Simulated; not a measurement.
## MgO2 under changes of volume

One of the cells (9.382 Å³/atom); the others are scaled copies at fixed shape and fractional positions:

```
CELL_PARAMETERS angstrom
4.82861 0.00000 0.00000
0.00000 4.82861 0.00000
0.00000 0.00000 4.82861
ATOMIC_POSITIONS crystal
Mg 0.00000 0.00000 0.00000
Mg 0.50000 0.00000 0.50000
Mg 0.50000 0.50000 0.00000
Mg 0.00000 0.50000 0.50000
O 0.58942 0.91058 0.08942
O 0.91058 0.08942 0.58942
O 0.08942 0.58942 0.91058
O 0.41058 0.41058 0.41058
O 0.58942 0.58942 0.58942
O 0.91058 0.41058 0.08942
O 0.08942 0.91058 0.41058
O 0.41058 0.08942 0.91058
```

The cell is a database's computed one.

```yaml
Program: an electronic-structure code
Functional: revPBE
Dispersion: D3(BJ)
Potentials_or_basis: built-in PAW
Cutoff: "420 eV (not typed: the program's choice for these potentials)"
k_mesh: 6 × 6 × 6
Occupations: fermi-dirac, width 0.05 eV
Spin: no spin polarisation
```

| volume (Å³/atom) | energy over the lowest point (meV/atom) | pressure (GPa) | gap on the mesh (eV) | largest force (eV/Å) |
| --- | --- | --- | --- | --- |
| 8.819 | 29.65 | 13.6 | 4.43 | 0.420 |
| 9.007 | ? | ? | ? | ? |
| 9.194 | 6.88 | 6.1 | 4.17 | 0.127 |
| 9.382 | 1.63 | 2.9 | 4.06 | 0.005 |
| 9.569 | 0.00 | 0.0 | 3.94 | 0.129 |
| 9.757 | 1.65 | -2.7 | 3.84 | 0.244 |
| 9.945 | 6.15 | -5.1 | 3.73 | 0.352 |

**Question.** What does the run at 9.007 Å³/atom give?

**Answer.** Energy over the lowest point 16.07 meV/atom; pressure 9.7 GPa; gap on the mesh 4.30 eV; largest force 0.268 eV/Å.

Worked out: A Birch-Murnaghan fit of order 3 (a polynomial in V^(-2/3)) to the other rows has its minimum at 9.57 Å³/atom with B0 = V·E''(V) = 141 GPa and B' = 4.2 at fixed shape and positions, which overstates the stiffness. It gives 16.02 meV/atom at 9.007 Å³/atom, against the run's 16.07, and -dE/dV = 9.7 GPa, against 9.7. A straight line through the other rows of the gap, of slope -5.8 eV per unit of ln V, gives 4.30 eV, against the run's 4.30.

Energies are extrapolated to zero smearing.

Caveats: the PAW data sets come from PBE, with cores solved anew for the run's functional, which leaves a small shift of forces and pressure.

A mesh can miss the band edges.

Run times: 7 timed runs behind this (revPBE+D3(BJ) single point; inputs of 12 atoms) took 5.5 to 9.4 s of wall time each (median 6.8 s), on 2 threads of Arm Neoverse N1. Launch command: `dft run input.yaml --threads 2 --pin off --max-ram 5120MiB --backend cpu --events-out ev --progress --plain --runs-dir out`. The hosts were shared, and the program was a development build.
